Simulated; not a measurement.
## Relaxation of Ni3Ge

Computed with DFT PBE, scalar-relativistic, plane waves, PAW. Settings: 420 eV cutoff, 14×14×14 k-mesh, Gaussian smearing of 0.10 eV, no spin polarisation.

What was changed: biaxial strain in the a-b plane, c and atoms relaxed: -1.5 %.

Command:

```bash
dft run input.yaml --threads 1 --pin off --max-ram 2560MiB --backend cpu --events-out ev --progress --plain --runs-dir out
```

Input:

```yaml
crystal:
  lattice:
    - [3.5242484596, 0.0, 0.0]
    - [0.0, 3.5242484596, 0.0]
    - [0.0, 0.0, 3.6101184728]
  atoms:
    - { symbol: Ni, position: [0.5, 0.0, 0.5] }
    - { symbol: Ni, position: [0.0, 0.5, 0.5] }
    - { symbol: Ni, position: [0.5, 0.5, 0.0] }
    - { symbol: Ge, position: [0.0, 0.0, 0.0] }
basis:
  ecutwfc: 420
kpoints:
  mp_grid: { grid: [14, 14, 14] }
hamiltonian:
  xc: pbe
scf:
  occupations: { method: gaussian, width: 0.1 }
output:
  forces: true
  stress: true
  eigenvalues: true
relax:
  adjacent_minimum: "off"
  f_tol: 0.008
  max_steps: 40
  cell: { stress_tol: 0.015, fix: [a, b, gamma] }
```

F is the free energy. Steps run on the plane waves of an earlier cell, but the last one, and at times one on the way, on a freshly chosen basis, so a repeated geometry can differ a little in energy. The held parts of the cell keep their stress, so P needn't end at zero.

Steps:

```csv
step,F − F(1) (eV),largest force component (eV/Å),V (Å³/atom),P (GPa)
1,0.0000,0.000,11.210,4.31
2,-0.0013,0.000,11.247,3.64
3,-0.0017,0.000,11.284,2.97
4,-0.0017,0.000,11.285,2.96
5,-0.0018,0.000,11.285,2.96
```

Relaxed structure:

```cif
data_structure
_symmetry_space_group_name_H-M 'P 1'
_symmetry_Int_Tables_number 1
_cell_length_a 3.5242
_cell_length_b 3.5242
_cell_length_c 3.6343
_cell_angle_alpha 90.000
_cell_angle_beta 90.000
_cell_angle_gamma 90.000
_cell_volume 45.14
loop_
_atom_site_label
_atom_site_type_symbol
_atom_site_fract_x
_atom_site_fract_y
_atom_site_fract_z
_atom_site_occupancy
Ni1 Ni 0.50000 0.00000 0.50000 1
Ni2 Ni 0.00000 0.50000 0.50000 1
Ni3 Ni 0.50000 0.50000 0.00000 1
Ge1 Ge 0.00000 0.00000 0.00000 1
```

It takes space group P4/mmm (No. 123, tetragonal). The conventional cell has a = 3.524 Å, b = 3.524 Å, c = 3.634 Å, α = 90.00°, β = 90.00°, γ = 90.00°. Ni (site symmetry mmm) has 8 Ni at 2.49 to 2.53 Å and 4 Ge at 2.53 Å as nearest neighbours. Ni (site symmetry 4/mmm) is surrounded by 4 Ge at 2.49 Å and 8 Ni at 2.53 Å. Ge (site symmetry 4/mmm) has 12 Ni at 2.49 to 2.53 Å as nearest neighbours.

The run converged. Time: 2.3 min on 1 thread of AMD EPYC 7R43 64-Core Processor (Zen 3) (shared host), peak memory 0.71 GiB.